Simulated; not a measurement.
TaAgO3: settings compared

Launch command:

```bash
dft run input.yaml --threads 1 --pin off --max-ram 2560MiB --backend cpu --events-out ev --progress --plain --runs-dir out
```

input.yaml:

```yaml
crystal:
  lattice:
    - [5.487661, 0.0, 0.0]
    - [-2.74383, 4.752458, 0.0]
    - [0.0, -3.168302, 4.538525]
  atoms:
    - { symbol: Ta, position: [0.0, 0.0, 0.0] }
    - { symbol: Ta, position: [0.5, 1.0, 0.5] }
    - { symbol: O, position: [0.8108, 0.5117, 0.753] }
    - { symbol: O, position: [0.2413, 0.0521, 0.753] }
    - { symbol: O, position: [0.7009, 0.9422, 0.753] }
    - { symbol: O, position: [0.7413, 0.9422, 0.253] }
    - { symbol: O, position: [0.2009, 0.5117, 0.253] }
    - { symbol: O, position: [0.3108, 0.0521, 0.253] }
    - { symbol: Ag, position: [0.2492, 0.4984, 0.7476] }
    - { symbol: Ag, position: [0.7492, 0.4984, 0.2476] }
  symmetry: { tolerance: 0.0003 }
kpoints:
  mp_grid: { grid: [5, 5, 5], shift: [0, 0, 0] }
magnetization:
  spin_polarized: false
scf:
  occupations: { method: fermi_dirac }
hamiltonian:
  pseudopotentials: { kind: paw }
  xc: pbe
basis:
  ecutwfc: 420
output:
  forces: true
  stress: true
  eigenvalues: true
  write_density: true
  write_potential: true
  elf: true
  volumetric_format: npy
```

Origin of the cell: a database entry, scaled a little.

The smearing width isn't typed, so it takes its default of 0.1 eV.

Output of this run (shortened):

```
SCF iter   1: F=—  HF=-38454.856582 eV  Δρ=1.28e-3  dr2=4.65e-4  defer=2
SCF iter   2: F=—  HF=-38454.858604 eV  Δρ=6.69e-4  dr2=1.33e-4  defer=2
SCF iter   3: F=—  HF=-38454.859095 eV  Δρ=2.12e-4  dr2=2.84e-5  defer=2
SCF iter   4: F=—  HF=-38454.859105 eV  Δρ=4.16e-5  dr2=1.09e-6  defer=2
SCF iter   5: F=—  HF=-38454.859107 eV  Δρ=1.70e-5  dr2=1.79e-7  defer=2
SCF iter   6: F=-38454.859107 eV  HF=-38454.859107 eV  Δρ=4.82e-6  dr2=2.05e-8
SCF 1 converged in 6 iterations: F = -38454.859107 eV  dr2 = 2.05e-8
SCF converged after 6 iterations
Free energy (F): -38454.859107 eV
Harris-Foulkes:  -38454.859107 eV  (|F-HF|=5.78e-9)
Internal energy: -38454.859083 eV  (E = F + TS)
E sigma→0 (E₀):  -38454.859095 eV
Entropy (-TS):   -0.000024 eV (-0.002 meV/atom)
Fermi energy:    13.146353 eV
--- Per-component energies (eV) ---
  E_band       = -826.273022
  E_kinetic    = 2843.059432
  E_local      = -8020.168040  (includes V_loc(G=0)·N_el)
  E_nonlocal   = 487.084239
  E_hartree    = 3289.609647
  E_xc         = -1246.019497
  E_vxc        = -1438.163902  (∫ρ·V_xc dr)
  E_paw        = -25555.567654  (= ΣΔE_a)
  E_vpaw       = -1277.330514  (= ΣTr[D̂ρ^β])
  E_aug_tail   = 0.015338  (compensation charges beyond the density's cutoff)
  E_ewald      = -10252.872547
  E_smearing   = -0.000024  (= −TS)
  Σ components = -38454.859107   (vs F -38454.859107, Δ=0.00e0)
--- Forces (eV/Å), atoms counted from 1 ---
  atom   1  Ta     0.000000     0.000000     0.546452
  atom   2  Ta     0.000000     0.000000     0.546452
  atom   3  O      0.248598    -0.850550    -0.173059
[… 2 lines left out …]
  atom   6  O      0.860896     0.209982    -0.173059
  atom   7  O     -0.248598    -0.850550    -0.173059
  atom   8  O     -0.612298     0.640567    -0.173059
  atom   9  Ag    -0.000000    -0.000000    -0.027272
  atom  10  Ag    -0.000000    -0.000000    -0.027272
  max |Σ_I F_I| component: 3.18e-6 eV/Å
--- Stress (GPa, compression-positive) ---
       12.848031       0.000000       0.000000
        0.000000      12.848031       0.000000
        0.000000       0.000000      12.952300
  P = ⅓ Tr σ = 12.8828 GPa (128.828 kbar)
```

The same input was run again with these changes:

1. `basis.ecutrho_ratio` default → 4; `basis.xc_grid` default → 3
2. `hamiltonian.pseudopotentials` { kind: paw } → { kind: nc }; `scf.occupations.method` fermi_dirac → methfessel_paxton; `scf.occupations.width` default → 0.1
3. `hamiltonian.xc` pbe → r2scan; `magnetization` { spin_polarized: false } → { spin_polarized: true } (starts: flip); typed moments: none
4. `hamiltonian.dispersion` default → d3bjatm; `scf.occupations.method` fermi_dirac → tetrahedron_uncorrected

| run | end | SCF iterations | P (GPa) | max force component (eV/Å) | moment (μB) | ΔE(σ→0) (meV/atom) |
| --- | --- | --- | --- | --- | --- | --- |
| base | converged | 6 | 12.88 | 0.861 | – | 0 |
| 1 | converged | 6 | 12.88 | 0.861 | – | -0.01 |
| 2 | converged | 14 | -5.22 | 1.786 | – | – |
| 3 | converged | 11 | 7.03 | 0.841 | 0.00 | – |
| 4 | converged | 6 | 9.77 | 0.862 | – | – |

Energies are compared only where functional, datasets, charge and starting cell are the same.

Caveats of the base run: no spin-orbit coupling, though heavy elements are present.

Run 2: the cutoff lies below the datasets' advice.
Run 3: spin is on but no moment was typed; the cutoff lies below the datasets' advice.

The base run took 17 s on 1 thread of Arm Neoverse V1, with other jobs on the host, peak memory 0.41 GiB, from the program's own first density.
